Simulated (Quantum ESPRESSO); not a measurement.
The system is Au.

```xyz
1
Lattice="0.0000 2.0350 2.0350 2.0350 0.0000 2.0350 2.0350 2.0350 0.0000" Properties=species:S:1:pos:R:3 pbc="T T T"
Au    0.0000    0.0000    0.0000
```

* Program: Quantum ESPRESSO 7.5
* Task: phonons and electron-phonon coupling
* Functional: LDA
* Potentials or basis: GBRV 1.5 LDA
* Cutoff: 612 eV
* Density cutoff: 4898 eV
* k mesh: 12 × 12 × 12
* Occupations: methfessel-paxton, width 0.272 eV
* Spin: no spin polarisation
* Form of the LDA correlation: PZ81
* Mixing beta: 0.5
* Most SCF iterations: 120
* SCF threshold: 2e-10 Ry
* q mesh: 4 × 4 × 4

The cell and the atoms were relaxed first, to 16.54 Å³/atom (a = 2.860 Å, b = 2.860 Å, c = 2.860 Å, α = 60.00°, β = 60.00°, γ = 60.00°), and the response was taken there.

Levels for the coupling come from a 36 × 36 × 36 mesh; ten broadenings of the double delta from 0.07 to 0.68 eV; Tc from the McMillan formula in the Allen-Dynes form.

Task: How strong is the electron-phonon coupling, and what superconducting temperature follows?

Result: Over broadenings from 0.27 to 0.54 eV, λ lies between 0.18 and 0.18 and ω_log near 112 K, which gives Tc from 0.0 to 0.0 K at μ* = 0.10 and from 0.0 to 0.0 K at μ* = 0.13.

Electron-phonon coupling by broadening of the double delta (levels on a 36 × 36 × 36 mesh):
| broadening (eV) | λ | N(E_F) (states/eV a spin and cell) | ω_log (K) | Tc, μ* 0.10 (K) | Tc, μ* 0.13 (K) |
| --- | --- | --- | --- | --- | --- |
| 0.07 | 0.13 | 0.133 | 131 | 0.0 | 0.0 |
| 0.14 | 0.15 | 0.128 | 117 | 0.0 | 0.0 |
| 0.20 | 0.17 | 0.135 | 114 | 0.0 | 0.0 |
| 0.27 | 0.18 | 0.139 | 113 | 0.0 | 0.0 |
| 0.34 | 0.18 | 0.139 | 112 | 0.0 | 0.0 |
| 0.41 | 0.18 | 0.139 | 112 | 0.0 | 0.0 |
| 0.48 | 0.18 | 0.139 | 111 | 0.0 | 0.0 |
| 0.54 | 0.18 | 0.139 | 111 | 0.0 | 0.0 |
| 0.61 | 0.18 | 0.140 | 110 | 0.0 | 0.0 |
| 0.68 | 0.18 | 0.140 | 110 | 0.0 | 0.0 |

Phonon frequencies at the corners of the path (cm⁻¹, interpolated; i marks imaginary ones):
| point | frequencies |
| --- | --- |
| Γ | 0 0 0 |
| X | 89 89 157 |
| W | 88 124 124 |
| K | 78 113 137 |
| L | 62 62 162 |
| U | 78 113 137 |

The same from a weighted sum over the computed q points, without interpolation:
| broadening (eV) | λ | ω_log (K) | Tc, μ* 0.10 (K) | Tc, μ* 0.13 (K) |
| --- | --- | --- | --- | --- |
| 0.07 | 0.14 | 112 | 0.0 | 0.0 |
| 0.14 | 0.15 | 116 | 0.0 | 0.0 |
| 0.20 | 0.17 | 114 | 0.0 | 0.0 |
| 0.27 | 0.18 | 114 | 0.0 | 0.0 |
| 0.34 | 0.18 | 113 | 0.0 | 0.0 |
| 0.41 | 0.18 | 113 | 0.0 | 0.0 |
| 0.48 | 0.18 | 112 | 0.0 | 0.0 |
| 0.54 | 0.18 | 112 | 0.0 | 0.0 |
| 0.61 | 0.18 | 112 | 0.0 | 0.0 |
| 0.68 | 0.17 | 112 | 0.0 | 0.0 |

The smallest broadenings aren't converged on these meshes, and μ* is assumed, not computed; spin fluctuations are left out.

Caveat: λ from interpolated matrix elements is rough: modes that symmetry makes equal can differ by tens of percent.

The Quantum ESPRESSO run behind this took 14 min (wall time) on 4 MPI ranks of Arm Neoverse V1. The host was shared with other jobs, which can slow a run.
